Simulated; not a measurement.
Te2Pd (Merenskyite):

```
CELL_PARAMETERS angstrom
4.03650 0.00000 0.00000
-2.01825 3.49571 0.00000
0.00000 0.00000 5.12620
ATOMIC_POSITIONS crystal
Te 0.66667 0.33333 0.75000
Te 0.33333 0.66667 0.25000
Pd 0.00000 0.00000 0.00000
```

```yaml
Program: an electronic-structure code
Task: relaxation of cell and atoms
Functional: PBEsol
Dispersion: D4
Potentials_or_basis: all-electron LAPW, scalar-relativistic
Basis_error_allowed: 0.002 eV/atom
k_mesh: 8 × 8 × 5
Occupations: fermi-dirac, width 0.05 eV
Spin: no spin polarisation
```

At the start: volume 24.11 Å³/atom.

Task: Where does the relaxation end?

Result: Over 6 steps the energy falls by 25.2 meV/atom and the volume is 23.25 Å³/atom (-3.6 %); space group P-3m1 (No. 164, to 0.05 Å).

Step by step:
```tsv
step	energy change (eV)	largest force (eV/Å)	volume (Å³)
1	0.0000	0.7102	72.33
2	-0.0129	0.7625	69.48
3	-0.0742	0.0022	70.42
4	-0.0756	0.0210	69.79
5	-0.0757	0.0025	69.76
6	-0.0757	0.0025	69.76
```

Final structure:
```
Te Pd
1.0
     4.01155    0.00000    0.00000
    -2.00577    3.47410    0.00000
     0.00000    0.00000    5.00572
Te Pd
2 1
Direct
  0.66667 0.33333 0.72928
  0.33333 0.66667 0.27072
  0.00000 0.00000 0.00000
```

Run time: the PBEsol+D4 cell relaxation behind this (3 atoms in its input) took 2.1 min of wall time on 2 threads of Intel Xeon at 2.5 GHz (Skylake/Cascade Lake), with a peak memory of 0.53 GiB. The host was shared with other jobs. The program was a development build.
